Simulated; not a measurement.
# MoPt2 under changes of volume

One of the cells (14.771 Å³/atom); the others are scaled copies at fixed shape and fractional positions:

```
Pt Mo
1.0
    -1.37400    1.95750    4.11900
     1.37400   -1.95750    4.11900
     1.37400    1.95750   -4.11900
Pt Mo
2 1
Direct
  0.35300 0.35300 0.00000
  0.64700 0.64700 0.00000
  0.00000 0.00000 0.00000
```

| Quantity | Value |
| --- | --- |
| Program | unnamed code |
| Functional | LDA |
| Potentials or basis | built-in PAW |
| Cutoff | 420 eV (not typed: the program's choice for these potentials) |
| k mesh | 12 × 12 × 12 |
| Occupations | fermi-dirac, width 0.05 eV |
| Spin | no spin polarisation |

```tsv
volume (Å³/atom)	energy over the lowest point (meV/atom)	pressure (GPa)	largest force (eV/Å)
13.885	100.07	29.9	6.084
14.180	53.39	21.0	5.611
14.476	22.25	13.0	5.169
14.771	?	?	?
15.067	0.00	-0.4	4.371
15.362	6.02	-6.0	4.011
15.658	21.80	-11.0	3.674
```

What does the run at 14.771 Å³/atom give?

Energy over the lowest point 4.96 meV/atom; pressure 5.9 GPa; largest force 4.757 eV/Å.

Worked out: A Birch-Murnaghan fit of order 3 (a polynomial in V^(-2/3)) to the other rows has its minimum at 15.05 Å³/atom with B0 = V·E''(V) = 305 GPa and B' = 5.0 at fixed shape and positions, which overstates the stiffness. It gives 4.98 meV/atom at 14.771 Å³/atom, against the run's 4.96, and -dE/dV = 5.9 GPa, against 5.9.

Energies are extrapolated to zero smearing.

Caveats: the PAW data sets come from PBE, with cores solved anew for the run's functional, which leaves a small shift of forces and pressure; forces of over 1 eV/Å show positions far from the minimum, so gaps and moduli don't describe the material at rest.

Timing: 7 timed runs behind this (LDA single point; inputs of 3 atoms) took 7.6 to 14 s of wall time each (median 12 s), on 2 threads of Arm Neoverse V1. Launch command: `dft run input.yaml --threads 2 --pin off --max-ram 5632MiB --backend cpu --events-out ev --progress --plain --runs-dir out`. The hosts were shared, so the times are rough. The program was a development build.
